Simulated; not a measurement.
**AlGaAs2: stationary points along a deformation path**

Theory: DFT r2SCAN, scalar-relativistic, plane waves, PAW. Cutoff 500 eV, Γ-centred 12×12×12 k-points, Gaussian smearing of 0.2 eV. No spin polarisation. Energies are free energies at this smearing, counted from the undisturbed cell; pressure is positive in compression.

Reference structure (as given, not relaxed at this level; it stands at 0.1 GPa, and it needn't be the usual structure):

```
Al Ga As
1.0
     2.00566    1.15797    6.54588
    -2.00566    1.15797    6.54588
     0.00000   -2.31594    6.54588
Al Ga As
1 1 2
Direct
  0.99976 0.99976 0.99976
  0.50013 0.50013 0.50013
  0.12484 0.12484 0.12484
  0.62527 0.62527 0.62527
```

At fixed volume and fractional coordinates, lengths along (0.000, 0.000, 1.000) are scaled against those across it; ρ is that ratio over its starting value. V = 22.804 Å³/atom. Δσ is the stress along the axis less the mean stress across it (compression positive).

| ρ | ΔE (meV/atom) | Δσ (GPa) | space group |
| --- | --- | --- | --- |
| 0.800 | 455.6 | 47.10 | R3m |
| 0.850 | 229.6 | 31.82 | R3m |
| 0.920 | 56.6 | 14.77 | R3m |
| 0.960 | 13.2 | 6.88 | R3m |
| 1.000 | 0.0 | 0.06 | R3m |
| 1.050 | 16.8 | -7.18 | R3m |
| 1.100 | 62.3 | -13.27 | R3m |
| 1.200 | 212.7 | -22.76 | R3m |
| 1.300 | 411.3 | -29.01 | R3m |

Question: How does the stress give the slope of the energy, and where is the energy stationary?

Answer: Along the path d ln(length) is 2/3 d ln ρ on the axis and −1/3 d ln ρ across it, so dE/d ln ρ = −(2/3) V Δσ: the energy falls with ρ where Δσ is positive. Δσ vanishes or changes sign between ρ = 1.000 and 1.050, a minimum (near 1.00 by linear interpolation). Pairs of stationary points between two samples would go unseen, and could change a minimum read from distant neighbours into a maximum.

Question: Integrate that slope from ρ = 1 to 0.850 by the trapezoid rule.

Answer: With V/N in Å³ and 1 eV/Å³ = 160.2 GPa the slopes at ρ = 1.000, 0.960, 0.920, 0.850 are -6, -652, -1402, -3019 meV/atom per unit of ln ρ. The steps add 13.4 + 43.7 + 174.9 = 232.1 meV/atom, against 229.6 from the energies; the trapezoid rule misses the curvature of the slope within each step.

Forces appear on the atoms along this scan, and letting them relax would lower the energy and soften the response. The gap closes along the scan, which can put kinks into the curve.

Cost: 9 runs of about 13 core-minutes in all, on Intel Xeon Processor @ 2.70GHz (shared hosts).